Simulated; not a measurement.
# Li₃Sb (Fm-3m): several responses side by side

Conventional cell: a = 6.489 Å, b = 6.489 Å, c = 6.489 Å, α = 90.00°, β = 90.00°, γ = 90.00°. Li (atom 1) is surrounded by 4 Li at 2.81 Å and 4 Sb at 2.81 Å. Li (atom 3) has 8 Li at 2.81 Å as nearest neighbours. Around Sb (atom 4) lie 8 Li at 2.81 Å.

The program runs use the cell relaxed by PAW under their functional.

Task: How does it vibrate? (PBEsol, all-electron LAPW, scalar-relativistic; a = 6.489 Å; k mesh 6×6×6, fixed occupations, basis error target 1 meV/atom; q mesh 1×1×1)

Result: Harmonic phonons by finite displacements (no LO-TO term; negative means unstable): highest mode = 343 cm⁻¹, lowest optical at Γ = 176 cm⁻¹.

Task: How does it screen a field? (PBEsol, PAW on the program's default frozen-core files (fitted under PBE), scalar-relativistic; a = 6.489 Å; k mesh 6×6×6, fixed occupations, cutoff 420 eV)

Result: Dielectric response and Born charges by linear response (direction means): ε∞ = 10.02, largest |Z*| = 2.82 e, ε₀ = 21.3.

Task: How stiff is it? (r²SCAN, all-electron LAPW, scalar-relativistic; a = 6.545 Å; k mesh 6×6×6, strains of ±0.003, fixed occupations, basis error target 1 meV/atom)

Result: Elastic moduli (Hill averages, relaxed ions; θ_D from sound speeds over directions): B = 33.7 GPa, G = 28.1 GPa, C11 = 48.9 GPa, C44 = 50.7 GPa, ν = 0.174, θ_D = 346 K.

Keep in mind: zone-boundary modes aren't tested (phonons, field response); frozen-core PAW files fitted under PBE, their cores solved anew for the functional of the run (field response); field response not resolved by the mesh (field response); semilocal gaps are low, so ε∞ comes out large.

Wall time of the runs, where recorded: PBEsol phonon run (2 runs), 51 to 93 s each on one thread; r2SCAN elastic-constant run (4 atoms), 90 s on 2 threads. They ran on Arm Neoverse N1. Launch command of the longest: `dft run input.yaml --threads 1 --pin off --max-ram 3072MiB --backend cpu --events-out ev --progress --plain --runs-dir out`. Each time covers all that its run computed. The hosts were shared with other jobs. The program was a development build.
